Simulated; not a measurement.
**In2SbAs under changes of volume**

One of the cells (33.024 Å³/atom); the others are scaled copies at fixed shape and fractional positions:

```
Sb In As
1.0
     2.26983    1.31049    7.40137
    -2.26983    1.31049    7.40137
     0.00000   -2.62098    7.40137
Sb In As
1 2 1
Direct
  0.62469 0.62469 0.62469
  0.49513 0.49513 0.49513
  0.00491 0.00491 0.00491
  0.12526 0.12526 0.12526
```

The cell comes from a database or a generator and needn't be the stable form of this composition.

| Quantity | Value |
| --- | --- |
| Program | unnamed code |
| Functional | LDA |
| Potentials or basis | built-in PAW |
| Cutoff | 420 eV (not typed: the program's choice for these potentials) |
| k mesh | 7 × 7 × 7 |
| Occupations | fermi-dirac, width 0.05 eV |
| Spin | no spin polarisation |

```tsv
volume (Å³/atom)	energy over the lowest point (meV/atom)	pressure (GPa)	largest force (eV/Å)
31.043	0.00	-1.0	0.047
31.703	?	?	?
32.364	15.94	-2.8	0.033
33.024	28.97	-3.5	0.035
33.685	44.84	-4.2	0.045
34.345	63.21	-4.7	0.063
35.006	83.75	-5.2	0.078
```

What does the run at 31.703 Å³/atom give?

Energy over the lowest point 6.13 meV/atom; pressure -1.9 GPa; largest force 0.030 eV/Å.

Worked out: A Birch-Murnaghan fit of order 3 (a polynomial in V^(-2/3)) to the other rows has its minimum at 30.43 Å³/atom, just outside them, with B0 = V·E''(V) = 53 GPa and B' = 4.9 at fixed shape and positions, which overstates the stiffness. It gives 6.12 meV/atom at 31.703 Å³/atom, against the run's 6.13, and -dE/dV = -2.0 GPa, against -1.9.

Energies are extrapolated to zero smearing.

Caveats: the PAW data sets come from PBE, with cores solved anew for the run's functional, which leaves a small shift of forces and pressure.

Run times: 7 timed runs behind this (LDA single point; inputs of 4 atoms) needed 11 to 17 s of wall time each (median 11 s), on 2 threads of Arm Neoverse V2. Launch command: `dft run input.yaml --threads 2 --pin off --max-ram 5632MiB --backend cpu --events-out ev --progress --plain --runs-dir out`. The hosts were shared with other jobs. The program was a development build.
